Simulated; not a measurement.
The system is ScGa3.

```xyz
4
Lattice="4.0950 0.0000 0.0000 0.0000 4.0950 0.0000 0.0000 0.0000 4.0950" Properties=species:S:1:pos:R:3 pbc="T T T"
Ga    2.0475    2.0475    0.0000
Ga    2.0475    0.0000    2.0475
Ga    0.0000    2.0475    2.0475
Sc    0.0000    0.0000    0.0000
```

```yaml
Program: an electronic-structure code
Task: relaxation of cell and atoms
Functional: revPBE
Dispersion: D4
Potentials_or_basis: built-in PAW
Cutoff: "420 eV (not typed: the program's choice for these potentials)"
k_mesh: 7 × 7 × 7
Occupations: fermi-dirac, width 0.05 eV
Spin: no spin polarisation
```

At the start: volume 17.17 Å³/atom.

How do energy, volume and symmetry change on relaxing?

It ends after 5 steps and the volume is 16.33 Å³/atom (-4.9 %); space group Pm-3m (No. 221, to 0.05 Å).

The path:
```
step  energy change (eV)  largest force (eV/Å)  volume (Å³)
   1              0.0000                0.0000        68.67
   2             -0.0343                0.0000        63.96
   3             -0.0412                0.0000        65.49
   4             -0.0413                0.0000        65.32
   5             -0.0399                0.0000        65.32
```

Final structure:
```
CELL_PARAMETERS angstrom
4.02732 0.00000 0.00000
0.00000 4.02732 0.00000
0.00000 0.00000 4.02732
ATOMIC_POSITIONS crystal
Ga 0.50000 0.50000 0.00000
Ga 0.50000 0.00000 0.50000
Ga 0.00000 0.50000 0.50000
Sc 0.00000 0.00000 0.00000
```

Caveat: the plane-wave basis is chosen anew once the cell has moved, so the energies of steps on either side of that aren't comparable; pairwise dispersion overbinds metals, which lowers pressure and volume; the PAW data sets come from PBE, with cores solved anew for the run's functional, which leaves a small shift of forces and pressure.

The revPBE+D4 cell relaxation behind this (4 atoms in its input) took 7.7 s on 2 threads of Arm Neoverse V2, with a peak memory of 0.38 GiB. Command: `dft run input.yaml --threads 2 --pin off --max-ram 5632MiB --backend cpu --events-out ev --progress --plain --runs-dir out`. The host was shared, so the time is rough. The program was a development build.
